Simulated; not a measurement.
**Al3GaN4: a trial structure relaxed**

Where does Al3GaN4 go from the start given, BaMg4Si3 type (P4/mmm, No. 123)?

Computed with an electronic-structure code (DFT PBE, scalar-relativistic, plane waves, PAW, unless a step's input says otherwise).

2 further runs of the same task are left out: 2 set aside as unsound or not needed.

## (1) Starting point

Symmetry: P4/mmm, No. 123, tetragonal system. Conventional cell: a = 3.650 Å, b = 3.650 Å, c = 6.819 Å, α = 90.00°, β = 90.00°, γ = 90.00°. Around Al (site symmetry 4/mmm) lie 8 N at 2.21 Å. Al (site symmetry 4mm) has 1 Al at 1.95 Å and 4 N at 2.18 Å as nearest neighbours. Ga (site symmetry 4/mmm) has 8 Al at 2.76 Å and 8 N at 2.83 Å as nearest neighbours. Around N (site symmetry 2mm) lie 4 Al at 2.18 to 2.21 Å and 2 Ga at 2.83 Å.

Coordinates:

```xyz
8
Lattice="3.6500 0.0000 0.0000 0.0000 3.6500 0.0000 0.0000 0.0000 6.8188" Properties=species:S:1:pos:R:3 pbc="T T T"
Al    0.0000    0.0000    3.4094
Al    1.8250    1.8250    0.9730
Al    1.8250    1.8250    5.8457
Ga    0.0000    0.0000    0.0000
N     0.0000    1.8250    2.1656
N     1.8250    0.0000    2.1656
N     0.0000    1.8250    4.6531
N     1.8250    0.0000    4.6531
```

This is candidate A: BaMg4Si3 type (P4/mmm, No. 123).

## (2) Quick check of gap, pressure and forces (candidate A)

Contents of input.yaml:

```yaml
crystal:
  lattice:
    - [3.650003007, 0.0, 0.0]
    - [0.0, 3.650003007, 0.0]
    - [0.0, 0.0, 6.8187739142]
  atoms:
    - { symbol: Al, position: [0.0, 0.0, 0.5] }
    - { symbol: Al, position: [0.5, 0.5, 0.1427] }
    - { symbol: Al, position: [0.5, 0.5, 0.8573] }
    - { symbol: Ga, position: [0.0, 0.0, 0.0] }
    - { symbol: "N", position: [0.0, 0.5, 0.3176] }
    - { symbol: "N", position: [0.5, 0.0, 0.3176] }
    - { symbol: "N", position: [0.0, 0.5, 0.6824] }
    - { symbol: "N", position: [0.5, 0.0, 0.6824] }
basis:
  ecutwfc: 420
kpoints:
  mp_grid: { grid: [6, 6, 4] }
hamiltonian:
  xc: pbe
scf:
  occupations: { method: gaussian, width: 0.1 }
  lower_state_search: "off"
output:
  forces: true
  stress: true
  eigenvalues: true
```

Command:

```console
$ dft run input.yaml --threads 1 --pin off --max-ram 2560MiB --backend cpu --events-out ev --progress --plain --runs-dir out
```

What it wrote, shortened:

```text
[...]
SCF converged after 8 iterations
Free energy (F): -6924.444114 eV
[...]
E sigma→0 (E₀):  -6924.426714 eV
Entropy (-TS):   -0.034799 eV (-4.350 meV/atom)
Fermi energy:    8.323237 eV
[...]
--- Forces (eV/Å), atoms counted from 1 ---
  atom   1  Al    -0.00000000     0.00000000     0.00000000
  atom   2  Al    -0.00000000     0.00000000    13.74107785
  atom   3  Al     0.00000000     0.00000000   -13.74107785
  atom   4  Ga     0.00000000     0.00000000     0.00000000
  atom   5  N      0.00000000     0.00000000    -1.14272224
  atom   6  N      0.00000000     0.00000000    -1.14272224
  atom   7  N     -0.00000000     0.00000000     1.14272224
  atom   8  N     -0.00000000     0.00000000     1.14272224
[...]
--- Stress (GPa, compression-positive) ---
      -12.585508      -0.000000      -0.000000
       -0.000000     -12.585508      -0.000000
       -0.000000      -0.000000      23.936457
  P = ⅓ Tr σ = -0.4115 GPa (-4.115 kbar)
--- Band table (eV; the first three rows and the last of 30) ---
  k-point 0: bands = ["-7.6365", "-6.5909", "-6.5908", "-6.5668", "-6.5497", "-6.5497", "-6.3945", "-3.7162", "-2.9010", "-1.4260", "3.7245", "3.7245", "4.7614", "4.8082", "4.8082", "5.1453", "5.9241", "8.3264", "8.3264", "8.6370", "8.7450", "8.9398", "8.9398", "9.1459", "9.1459", [...]
[...]
```

It took 4.4 s on 1 thread of Arm Neoverse V2, shared host; peak memory 0.36 GiB.

Read-out: pressure -0.4 GPa, largest force 13.74 eV/Å, gap on this mesh none (metal). With stress or forces this large, a rough relaxation on a coarse mesh goes ahead of the careful one.

## (3) Coarse relaxation (candidate A)

Edit input.yaml of step 2 so:

```diff
@@ -27 +27,6 @@
   eigenvalues: true
+relax:
+  adjacent_minimum: "off"
+  f_tol: 0.04
+  max_steps: 70
+  cell: { stress_tol: 0.4 }
```

Command:

```console
$ dft run input.yaml --threads 1 --pin off --max-ram 2560MiB --backend cpu --events-out ev --progress --plain --runs-dir out
```

What it wrote:

```text
Warning: RAYON_NUM_THREADS=1 ignored (pool sized by the plan → 1); use --threads N
Engine: dft, aarch64-unknown-linux-gnu
Pseudopotentials: kind: paw
Pseudopotential: Al, paw, valence charge 3, recommended cutoff 420 eV (normal), Al.paw
Pseudopotential: Ga, paw, valence charge 13, recommended cutoff 420 eV (normal), Ga.paw
Pseudopotential: N, paw, valence charge 5, recommended cutoff 420 eV (normal), N.paw
Functional definition: PBE
  parameter kappa = 0.804
  parameter beta = 0.06672455060314922
  exchange = pbe_x(kappa = kappa, mu = beta*pi^2/3)
  correlation = pbe_c(beta = beta)
Crystal: 8 atoms, lattice volume = 90.843 Å³
Basis set: ecut = 420 eV, 1783 PW (Γ), exchange–correlation on 50×50×96 points (8 copies of the dense FFT grid, shifted against one another)
Bands: 29, of which v1, the nominal top of the filled ones, is band 21 counted from 1 (20 counted from 0)
Symmetry: 16 space group operations
Space group: P4/mmm (ITA 123), of the structure as read, at distance tolerance 4.5e-5 Å
k-points: 30 of 144
Non-local potential: Al, projectors of the file, l = 0: 2, l = 1: 2, l = 2: 1
Non-local potential: Ga, projectors of the file, l = 0: 2, l = 1: 2, l = 2: 3, l = 3: 1
Non-local potential: N, projectors of the file, l = 0: 2, l = 1: 2, l = 2: 1
PAW form: soft (Blöchl's): semilocal exchange-correlation on the pseudo side does not see the compensation charge
PAW one-centre angular grid: Al, 110 points (default); XC on 64 Gauss nodes
PAW one-centre angular grid: Ga, 590 points (default); XC on 64 Gauss nodes
PAW one-centre angular grid: N, 110 points (default); XC on 64 Gauss nodes
Initial density: superposition of atomic densities (neutral atoms: chi_scale 0, normalization atom), corrected by the library's trained network
Initial wavefunctions: pseudopotential atomic-orbital guess
Functional: x = pbe(κ = 0.804, μ = 0.2195149727645171), c = pbe(β = 0.06672455060314922)
SCF iter   1: F=—  HF=-6924.445089 eV  |F-HF|=—  |Δ(HF+E_count)|=         —  Δρ=4.76e-3  dr2=1.05e-2  ethr=1.77e-3  ⟨swp⟩=6.4  Hψ=4114  notcnv=0  defer=3
preconditioner: auto → Kerker (q_TF=auto, 2.399 Å⁻¹)  [metal: Δε(μ)=0.006 eV  Ē_g=11.736 eV  σ=0.100 eV  W_gap=0.03  n_scr=16 (ndim 8)  ℏωp=25.2 eV  f_vac=0.001  D(μ)=6.93/eV (n_scr^D=76)]
SCF iter   2: F=—  HF=-6924.444249 eV  |F-HF|=—  |Δ(HF+E_count)|=   8.40e-4  Δρ=2.47e-3  dr2=4.13e-3  ethr=2.50e-5  ⟨swp⟩=1.6  Hψ=1228  notcnv=0  defer=5
SCF iter   3: F=—  HF=-6924.444263 eV  |F-HF|=—  |Δ(HF+E_count)|=   1.34e-5  Δρ=6.70e-4  dr2=5.73e-4  ethr=9.84e-6  ⟨swp⟩=2.8  Hψ=1440  notcnv=0  defer=5
SCF iter   4: F=—  HF=-6924.444137 eV  |F-HF|=—  |Δ(HF+E_count)|=   1.25e-4  Δρ=3.62e-4  dr2=2.08e-4  ethr=1.37e-6  ⟨swp⟩=2.1  Hψ=1120  notcnv=0  defer=5
SCF iter   5: F=—  HF=-6924.444145 eV  |F-HF|=—  |Δ(HF+E_count)|=   7.46e-6  Δρ=1.53e-4  dr2=6.56e-5  ethr=4.96e-7  ⟨swp⟩=2.5  Hψ=1352  notcnv=0  defer=5
SCF iter   6: F=—  HF=-6924.444109 eV  |F-HF|=—  |Δ(HF+E_count)|=   3.55e-5  Δρ=6.75e-5  dr2=9.78e-6  ethr=1.56e-7  ⟨swp⟩=2.3  Hψ=1147  notcnv=0  defer=5
SCF iter   7: F=—  HF=-6924.444113 eV  |F-HF|=—  |Δ(HF+E_count)|=   4.19e-6  Δρ=1.67e-5  dr2=5.43e-7  ethr=2.33e-8  ⟨swp⟩=2.5  Hψ=1404  notcnv=0  defer=5
SCF iter   8: F=-6924.444114 eV  HF=-6924.444114 eV  |F-HF|=2.65e-9  |Δ(HF+E_count)|=   3.15e-7  Δρ=3.58e-6  dr2=1.75e-8  ethr=2.38e-10  ⟨swp⟩=7.7  Hψ=3991  notcnv=0
SCF 1 converged in 8 iterations: F = -6924.444114 eV  dr2 = 1.75e-8
relax step   1: F+E_penalty+E_count = -6924.44411357 eV  Δ(F+E_penalty+E_count) = +0.000e0 eV  max|allowed force component| = 1.374e1 eV/Å  Δτ_max = 0.0000 Å  P = -0.412 GPa  Ω = 90.843 Å³  (8 SCF iters, dr2 threshold 1.00e-7 eV, accepted)
Crystal: 8 atoms, lattice volume = 89.661 Å³
Basis set: ecut = 420 eV, 1743 PW (Γ), exchange–correlation on 50×50×96 points (8 copies of the dense FFT grid, shifted against one another)
Initial density: handed on by an earlier stage of this run
Initial wavefunctions: those handed on with the density
SCF iter   1: F=—  HF=-6928.156352 eV  |F-HF|=—  |Δ(HF+E_count)|=         —  Δρ=2.55e-2  dr2=1.37e0  ethr=3.10e-3  ⟨swp⟩=6.7  Hψ=3692  notcnv=0  defer=4
preconditioner: auto → Kerker (q_TF=auto, 2.404 Å⁻¹)  [metal: Δε(μ)=0.012 eV  Ē_g=12.119 eV  σ=0.100 eV  W_gap=0.07  n_scr=16 (ndim 8)  ℏωp=25.4 eV  f_vac=0.000  D(μ)=4.92/eV (n_scr^D=46)]
SCF iter   2: F=—  HF=-6927.994235 eV  |F-HF|=—  |Δ(HF+E_count)|=   1.62e-1  Δρ=1.14e-2  dr2=3.43e-1  ethr=3.10e-3  ⟨swp⟩=1.3  Hψ=1124  notcnv=0  defer=18
SCF iter   3: F=—  HF=-6927.944665 eV  |F-HF|=—  |Δ(HF+E_count)|=   4.96e-2  Δρ=1.99e-3  dr2=1.65e-2  ethr=8.17e-4  ⟨swp⟩=2.0  Hψ=986  notcnv=0  defer=68
SCF iter   4: F=—  HF=-6927.942445 eV  |F-HF|=—  |Δ(HF+E_count)|=   2.22e-3  Δρ=7.22e-4  dr2=5.59e-4  ethr=3.93e-5  ⟨swp⟩=2.0  Hψ=1323  notcnv=0  defer=67
SCF iter   5: F=—  HF=-6927.942325 eV  |F-HF|=—  |Δ(HF+E_count)|=   1.20e-4  Δρ=4.78e-4  dr2=1.30e-4  ethr=1.33e-6  ⟨swp⟩=2.0  Hψ=1376  notcnv=0  defer=67
SCF iter   6: F=—  HF=-6927.942177 eV  |F-HF|=—  |Δ(HF+E_count)|=   1.48e-4  Δρ=1.20e-4  dr2=2.73e-5  ethr=3.09e-7  ⟨swp⟩=2.1  Hψ=1377  notcnv=0  defer=67
SCF iter   7: F=—  HF=-6927.942173 eV  |F-HF|=—  |Δ(HF+E_count)|=   4.52e-6  Δρ=2.90e-5  dr2=1.62e-6  ethr=6.49e-8  ⟨swp⟩=2.2  Hψ=1153  notcnv=0  defer=67
SCF iter   8: F=-6927.942173 eV  HF=-6927.942173 eV  |F-HF|=9.15e-8  |Δ(HF+E_count)|=   1.30e-7  Δρ=9.49e-6  dr2=1.30e-7  ethr=1.90e-9  ⟨swp⟩=10.0  Hψ=4114  notcnv=0
SCF 2 converged in 8 iterations: F = -6927.942173 eV  dr2 = 1.30e-7
relax step   2: F+E_penalty+E_count = -6927.94217284 eV  Δ(F+E_penalty+E_count) = -3.498e0 eV  max|allowed force component| = 5.075e0 eV/Å  Δτ_max = 0.1948 Å  P = -4.169 GPa  Ω = 89.661 Å³  energy of the carried Pulay correction = +2.950e-3 eV  (8 SCF iters, dr2 threshold 8.00e-7 eV, accepted)
Crystal: 8 atoms, lattice volume = 84.854 Å³
Basis set: ecut = 420 eV, 1659 PW (Γ), exchange–correlation on 50×50×96 points (8 copies of the dense FFT grid, shifted against one another)
SCF iter   1: F=—  HF=-6929.442739 eV  |F-HF|=—  |Δ(HF+E_count)|=         —  Δρ=4.01e-2  dr2=2.40e0  ethr=3.10e-3  ⟨swp⟩=6.6  Hψ=3610  notcnv=0  defer=5
preconditioner: auto → Kerker (q_TF=auto, 2.427 Å⁻¹)  [metal: Δε(μ)=0.011 eV  Ē_g=12.612 eV  σ=0.100 eV  W_gap=0.06  n_scr=16 (ndim 8)  ℏωp=26.1 eV  f_vac=0.000  D(μ)=4.85/eV (n_scr^D=46)]
SCF iter   2: F=—  HF=-6929.121232 eV  |F-HF|=—  |Δ(HF+E_count)|=   3.22e-1  Δρ=1.46e-2  dr2=3.84e-1  ethr=3.10e-3  ⟨swp⟩=2.0  Hψ=1231  notcnv=0  defer=60
SCF iter   3: F=—  HF=-6929.064413 eV  |F-HF|=—  |Δ(HF+E_count)|=   5.68e-2  Δρ=2.95e-3  dr2=6.02e-3  ethr=9.13e-4  ⟨swp⟩=2.0  Hψ=965  notcnv=0  defer=72
SCF iter   4: F=—  HF=-6929.064410 eV  |F-HF|=—  |Δ(HF+E_count)|=   3.65e-6  Δρ=1.15e-3  dr2=9.24e-4  ethr=1.43e-5  ⟨swp⟩=2.0  Hψ=1638  notcnv=0  defer=69
SCF iter   5: F=—  HF=-6929.063885 eV  |F-HF|=—  |Δ(HF+E_count)|=   5.24e-4  Δρ=4.71e-4  dr2=3.38e-4  ethr=2.20e-6  ⟨swp⟩=2.0  Hψ=1128  notcnv=0  defer=69
SCF iter   6: F=—  HF=-6929.063943 eV  |F-HF|=—  |Δ(HF+E_count)|=   5.78e-5  Δρ=1.50e-4  dr2=5.32e-5  ethr=8.05e-7  ⟨swp⟩=2.1  Hψ=1391  notcnv=0  defer=69
SCF iter   7: F=—  HF=-6929.063947 eV  |F-HF|=—  |Δ(HF+E_count)|=   4.09e-6  Δρ=6.57e-5  dr2=1.26e-5  ethr=1.27e-7  ⟨swp⟩=2.5  Hψ=1076  notcnv=0  defer=69
SCF iter   8: F=-6929.063948 eV  HF=-6929.063948 eV  |F-HF|=1.76e-7  |Δ(HF+E_count)|=   5.86e-7  Δρ=1.47e-5  dr2=4.97e-7  ethr=1.90e-9  ⟨swp⟩=9.0  Hψ=4114  notcnv=0
SCF 3 converged in 8 iterations: F = -6929.063948 eV  dr2 = 4.97e-7
relax step   3: F+E_penalty+E_count = -6929.06394759 eV  Δ(F+E_penalty+E_count) = -1.122e0 eV  max|allowed force component| = 2.481e0 eV/Å  Δτ_max = 0.1274 Å  P = +4.928 GPa  Ω = 84.854 Å³  energy of the carried Pulay correction = +1.535e-2 eV  (8 SCF iters, dr2 threshold 8.00e-7 eV, accepted)
[... from here on, the SCF cycles and remarks between the steps are left out ...]
relax step   4: F+E_penalty+E_count = -6929.77898009 eV  Δ(F+E_penalty+E_count) = -7.150e-1 eV  max|allowed force component| = 1.996e0 eV/Å  Δτ_max = 0.1362 Å  P = +1.855 GPa  Ω = 86.508 Å³  energy of the carried Pulay correction = +1.101e-2 eV  (8 SCF iters, dr2 threshold 8.00e-7 eV, accepted)
relax step   5: F+E_penalty+E_count = -6930.45026324 eV  Δ(F+E_penalty+E_count) = -6.713e-1 eV  max|allowed force component| = 1.049e0 eV/Å  Δτ_max = 0.1944 Å  P = -1.213 GPa  Ω = 87.036 Å³  energy of the carried Pulay correction = +9.637e-3 eV  (9 SCF iters, dr2 threshold 8.00e-7 eV, accepted)
relax step   6: F+E_penalty+E_count = -6930.65112246 eV  Δ(F+E_penalty+E_count) = -2.009e-1 eV  max|allowed force component| = 3.603e-1 eV/Å  Δτ_max = 0.1688 Å  P = -0.407 GPa  Ω = 85.818 Å³  energy of the carried Pulay correction = +1.281e-2 eV  (8 SCF iters, dr2 threshold 8.00e-7 eV, accepted)
relax step   7: F+E_penalty+E_count = -6930.71503299 eV  Δ(F+E_penalty+E_count) = -6.391e-2 eV  max|allowed force component| = 2.347e-1 eV/Å  Δτ_max = 0.0515 Å  P = -0.105 GPa  Ω = 85.366 Å³  energy of the carried Pulay correction = +1.400e-2 eV  (7 SCF iters, dr2 threshold 8.00e-7 eV, accepted)
relax step   8: F+E_penalty+E_count = -6930.74017673 eV  Δ(F+E_penalty+E_count) = -2.514e-2 eV  max|allowed force component| = 1.617e-2 eV/Å  Δτ_max = 0.0555 Å  P = -0.105 GPa  Ω = 85.043 Å³  energy of the carried Pulay correction = +1.485e-2 eV  (7 SCF iters, dr2 threshold 8.00e-7 eV, accepted)
relax step   9: F+E_penalty+E_count = -6930.73930636 eV  Δ(F+E_penalty+E_count) = +8.704e-4 eV  max|allowed force component| = 8.785e-3 eV/Å  Δτ_max = 0.0120 Å  P = +0.449 GPa  Ω = 85.192 Å³  energy of the carried Pulay correction = +1.445e-2 eV  (6 SCF iters, dr2 threshold 5.77e-7 eV, rejected (line search))
relax step  10: F+E_penalty+E_count = -6930.74044848 eV  Δ(F+E_penalty+E_count) = -2.718e-4 eV  max|allowed force component| = 2.655e-3 eV/Å  Δτ_max = 0.0055 Å  P = -0.040 GPa  Ω = 85.199 Å³  energy of the carried Pulay correction = +1.444e-2 eV  (7 SCF iters, accepted)
Basis set: ecut = 420 eV, 1669 PW (Γ), exchange–correlation on 54×54×90 points (8 copies of the dense FFT grid, shifted against one another)
Initial wavefunctions: pseudopotential atomic-orbital guess (no wavefunctions were taken with the density)
iter 1 solved again at ethr=8.65e-8 eV; its pass at ethr=3.10e-3 eV (dr2=3.63e-5 eV) is discarded
SCF iter   1: F=—  HF=-6930.739464 eV  |F-HF|=—  |Δ(HF+E_count)|=         —  Δρ=4.52e-4  dr2=1.09e-5  ethr=8.65e-8  ⟨swp⟩=3.0  Hψ=6180  notcnv=0
preconditioner: auto → Kerker (q_TF=auto, 2.425 Å⁻¹)  [metal: Δε(μ)=0.059 eV  Ē_g=12.733 eV  σ=0.100 eV  W_gap=0.33  n_scr=20 (ndim 8)  ℏωp=26.1 eV  f_vac=0.000  D(μ)=2.40/eV (n_scr^D=16)]
SCF iter   2: F=—  HF=-6930.740844 eV  |F-HF|=—  |Δ(HF+E_count)|=   1.38e-3  Δρ=2.41e-4  dr2=3.96e-6  ethr=2.59e-8  ⟨swp⟩=2.1  Hψ=1463  notcnv=0
SCF iter   3: F=—  HF=-6930.740961 eV  |F-HF|=—  |Δ(HF+E_count)|=   1.17e-4  Δρ=3.34e-5  dr2=9.14e-8  ethr=9.43e-9  ⟨swp⟩=2.0  Hψ=1494  notcnv=0
SCF iter   4: F=—  HF=-6930.740963 eV  |F-HF|=—  |Δ(HF+E_count)|=   1.53e-6  Δρ=7.01e-6  dr2=1.50e-8  ethr=2.18e-10  ⟨swp⟩=2.0  Hψ=1502  notcnv=0
iter 5 did not close the SCF: its close was put off for the readings that it lacked (scf_convergence_deferred on its scf_iter line)
SCF iter   5: F=-6930.740963 eV  HF=-6930.740963 eV  |F-HF|=4.38e-10  |Δ(HF+E_count)|=   7.86e-8  Δρ=1.38e-6  dr2=1.12e-9  ethr=3.56e-11  ⟨swp⟩=2.0  Hψ=1279  notcnv=0
SCF iter   6: F=-6930.740963 eV  HF=-6930.740963 eV  |F-HF|=9.09e-11  |Δ(HF+E_count)|=  6.24e-10  Δρ=5.15e-7  dr2=1.81e-10  ethr=2.67e-12  ⟨swp⟩=1.8  Hψ=2635  notcnv=0
SCF 11 converged in 6 iterations: F = -6930.740963 eV  dr2 = 1.81e-10
relax step  11: F+E_penalty+E_count = -6930.74096281 eV  Δ(F+E_penalty+E_count) = -5.143e-4 eV  max|allowed force component| = 2.843e-3 eV/Å  Δτ_max = 0.0000 Å  P = -0.012 GPa  Ω = 85.199 Å³  stress off target by 3.16e-1 GPa  SCF on the basis re-selected at this cell (its energy is not comparable with the rows above)  (6 SCF iters)
basis re-selected at this cell: Δ(F+E_penalty+E_count) = -5.143e-4 eV, ΔP = +0.029 GPa vs the last step (what re-selecting the basis moved, of the pressure what is left beyond the Pulay correction that the steps carried, after the strain that the cell walked since its last selection, with what the two solves' SCF thresholds leave and, on support functions, any second-order correction that the steps lacked; it is no measure of the basis error at this ecutwfc). The dense FFT grid was sized anew with the basis: this SCF ran on 27×27×45 points, the steps before it on 25×25×48, so part of this shift can come from that change (see relax.cell in the input reference). This SCF's stress stands 3.16e-1 GPa from its target on what of the cell is left free (relax.cell.stress_tol is 4.00e-1 GPa) and its largest allowed force component is 2.84e-3 eV/Å (relax.f_tol is 4.00e-2 eV/Å): within both
SCF converged after 6 iterations
Free energy (F): -6930.740963 eV
Harris-Foulkes:  -6930.740963 eV  (|F-HF|=9.09e-11)
Internal energy: -6930.728960 eV  (E = F + TS)
E sigma→0 (E₀):  -6930.734961 eV
Entropy (-TS):   -0.012003 eV (-1.500 meV/atom)
Fermi energy:    9.569932 eV
--- Per-component energies (eV) ---
  E_band       = 47.742081
  E_kinetic    = 712.511893
  E_local      = -2857.722350  (includes V_loc(G=0)·N_el)
  E_nonlocal   = 639.587565
  E_hartree    = 1254.016302
  E_xc         = -430.291740
  E_vxc        = -452.740578  (∫ρ·V_xc dr)
  E_paw        = -3901.293695  (= ΣΔE_a)
  E_vpaw       = -501.927225  (= ΣTr[D̂ρ^β])
  E_aug_tail   = 0.000271  (compensation charges beyond the density's cutoff)
  E_ewald      = -2347.537206
  E_smearing   = -0.012003  (= −TS)
  E_closure    = 0.000000  (closes the sum)
  Σ components = -6930.740963   (vs F -6930.740963, Δ=0.00e0)
--- Forces (eV/Å), atoms counted from 1 ---
  atom   1  Al     0.00000000     0.00000000     0.00000000
  atom   2  Al     0.00000000     0.00000000    -0.00001752
  atom   3  Al    -0.00000000     0.00000000     0.00001752
  atom   4  Ga     0.00000000     0.00000000     0.00000000
  atom   5  N      0.00000000     0.00000000     0.00284304
  atom   6  N     -0.00000000    -0.00000000     0.00284304
  atom   7  N     -0.00000000    -0.00000000    -0.00284304
  atom   8  N      0.00000000     0.00000000    -0.00284304
  max |Σ_I F_I| component: 5.55e-17 eV/Å
--- Stress (GPa, compression-positive) ---
        0.140471       0.000000       0.000000
        0.000000       0.140471       0.000000
        0.000000       0.000000      -0.315816
  P = ⅓ Tr σ = -0.0116 GPa (-0.116 kbar)
--- Band table (eV; the first three rows and the last of 30) ---
  k-point 0: bands = ["-7.1817", "-5.9010", "-5.5255", "-5.4148", "-5.4148", "-5.4138", "-5.4125", "-3.1023", "-2.5673", "1.1163", "3.5555", "3.5555", "4.7323", "4.7323", "7.1600", "7.1649", "8.0281", "8.6004", "8.6004", "9.2137", "9.2137", "9.7713", "9.8762", "12.6757", "12.6757", "12.8883", "13.4375", "15.0071", "16.4187"]
  k-point 1: bands = ["-7.0502", "-6.1175", "-5.5213", "-5.4150", "-5.4150", "-5.4125", "-5.4123", "-3.0942", "-2.5905", "1.7049", "3.6895", "3.6895", "4.5349", "4.5349", "5.3229", "7.4220", "8.6678", "8.6678", "9.1083", "9.1083", "9.3611", "9.4039", "10.4758", "11.7090", "13.2504", "13.2504", "13.5330", "15.5909", "17.2376"]
  k-point 2: bands = ["-6.8148", "-6.4324", "-5.5172", "-5.4152", "-5.4152", "-5.4124", "-5.4114", "-3.0852", "-2.6146", "3.0389", "3.4657", "3.9490", "3.9490", "4.2145", "4.2145", "7.8258", "8.7891", "8.7891", "8.9004", "8.9546", "8.9546", "10.0160", "10.7543", "11.9118", "12.3838", "14.2191", "14.2191", "15.8262", "15.8262"]
  k-point 29: bands = ["-5.6971", "-5.6971", "-5.4604", "-5.4047", "-5.3766", "-4.3510", "-4.3510", "-4.3031", "-4.3031", "1.3969", "1.8661", "1.8721", "1.9362", "6.1000", "6.1000", "6.5125", "6.5125", "8.4640", "8.5935", "9.2457", "10.1836", "10.3264", "10.5080", "11.0625", "11.9294", "15.3008", "15.3008", "17.4484", "17.4484"]
--- Relaxed structure (10 steps of the walk, 9 accepted, 1 SCFs on fresh bases) ---
  F+E_penalty+E_count = -6930.74096281 eV   max|allowed force component| = 2.843e-3 eV/Å   (the final SCF, on the basis selected at the relaxed cell)
  cell:  # Å, volume = 85.1986 Å³
    - [3.745441581242311, 4.534897345752787e-33, -2.2430159700443305e-33]
    - [3.909394263579989e-33, 3.745441581242311, 9.187076519412975e-34]
    - [-3.459968295872653e-33, 1.716288934507514e-33, 6.073322832870807]
  atoms:
    - { symbol: Al, position: [-3.3874069744434553e-33, 1.5718246635398703e-33, 0.49999999999999994] }
    - { symbol: Al, position: [0.5, 0.5, 0.25525006422794044] }
    - { symbol: Al, position: [0.5, 0.5, 0.7447499357720595] }
    - { symbol: Ga, position: [8.475582065993076e-33, -3.615650176739628e-33, -1.1448180772850116e-18] }
    - { symbol: N, position: [2.5785602677904933e-34, 0.5, 0.2719652280425823] }
    - { symbol: N, position: [0.5, 1.4695921650982528e-33, 0.2719652280425823] }
    - { symbol: N, position: [-1.3514810635486577e-33, 0.5, 0.7280347719574178] }
    - { symbol: N, position: [0.5, 1.4695921650982528e-33, 0.7280347719574178] }
```

Wall time 56 s (1 thread of Arm Neoverse V2, shared host); peak memory 0.38 GiB.

Relaxation path:

```csv
step,energy from step 1 (eV/cell),largest force component (eV/Å),pressure (GPa),volume (Å³)
1,0.0000,13.7411,-0.41,90.84
2,-3.4981,5.0753,-4.17,89.66
3,-4.6198,2.4815,4.93,84.85
4,-5.3349,1.9963,1.86,86.51
5,-6.0061,1.0489,-1.21,87.04
6,-6.2070,0.3603,-0.41,85.82
7,-6.2709,0.2347,-0.11,85.37
8,-6.2961,0.0162,-0.10,85.04
9,-6.2952,0.0088,0.45,85.19
10,-6.2963,0.0027,-0.04,85.20
11,-6.2968,0.0028,-0.01,85.20
```

Step 1 is the start. Step 11 repeats the geometry before it on a plane-wave basis chosen anew for that cell, so its energy need not be comparable with the rows above. Step 9 was tried and not accepted.

|  | before | after | change |
| --- | --- | --- | --- |
| a (Å) | 3.650 | 3.745 | +2.6 % |
| b (Å) | 3.650 | 3.745 | +2.6 % |
| c (Å) | 6.819 | 6.073 | -10.9 % |
| volume (Å³/atom) | 11.36 | 10.65 | -6.2 % |
| shortest distance (Å) | 1.946 | 1.875 | -3.6 % |
| space group (0.01 Å) | P4/mmm | P4/mmm | same |

Forces and stress were held to the start's 16 operations: a distortion of lower symmetry was not tested.

[end of part 1 of 2]
